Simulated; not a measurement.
Point defect: Al on a Si site in Si

Method: DFT PBE, scalar-relativistic, plane waves, PAW. Run with 420 eV cutoff, 2×2×2 k-mesh, Gaussian smearing of 0.01 eV, collinear spin in charge 0 alone.

Host crystal, relaxed:

```
Si
1.0
     0.00000    2.73505    2.73505
     2.73505    0.00000    2.73505
     2.73505    2.73505    0.00000
Si
2
Cartesian
  4.1026 4.1026 4.1026
  2.7350 2.7350 2.7350
```

Supercell of 54 atoms, rows in host cell vectors: 3 0 -3; 0 0 -3; 0 3 -3. Atoms relax at the host's cell from a start displaced at random by 0.06 Å near the defect, so other minima may exist. The cell is small, so energies carry finite-size errors of tenths of an eV. The host's Kohn–Sham gap is 0.61 eV. Atoms are taken from and returned to the elements' standard states. Charged cells are corrected for image charges with the computed static dielectric tensor (mean 13.0) and aligned with the host's potential at far atoms (alignment terms reach 0.01 eV; the program doubts the alignment in some charges, where it is up to 0.01 eV). No band-filling term is added, and the Fermi level counts from the host's valence band top.

Defect: Al on a Si site set at (0.750, 0.750, 0.750) of the host cell. Before relaxation its nearest neighbours are 4 Si at 2.37 Å.

```json
{"charge": "0", "E_f at the valence band top (eV)": "0.92", "over the neutral state (eV)": "0.00", "moment (μB)": "0.25", "largest move (Å)": "0.06", "atoms near the site": "3 Si at 2.42 Å, 1 Si at 2.44 Å"}
{"charge": "-1", "E_f at the valence band top (eV)": "1.12", "over the neutral state (eV)": "0.20", "moment (μB)": "0.00", "largest move (Å)": "0.04", "atoms near the site": "4 Si at 2.41 Å"}
```

Among the charges computed the stable one is 0 at the valence band top, changing to -1 at 0.20 eV. In charge 0 the cell has partly filled bands: a level of the defect may be part filled, the carrier may sit in the host's bands, or levels may cross between the k points, so transitions that involve it are doubtful. Fractional moments come from partly filled bands of the small cell.

Cost: 3 runs of about 3 core-hours in all, on AMD EPYC (Zen 3) (shared hosts).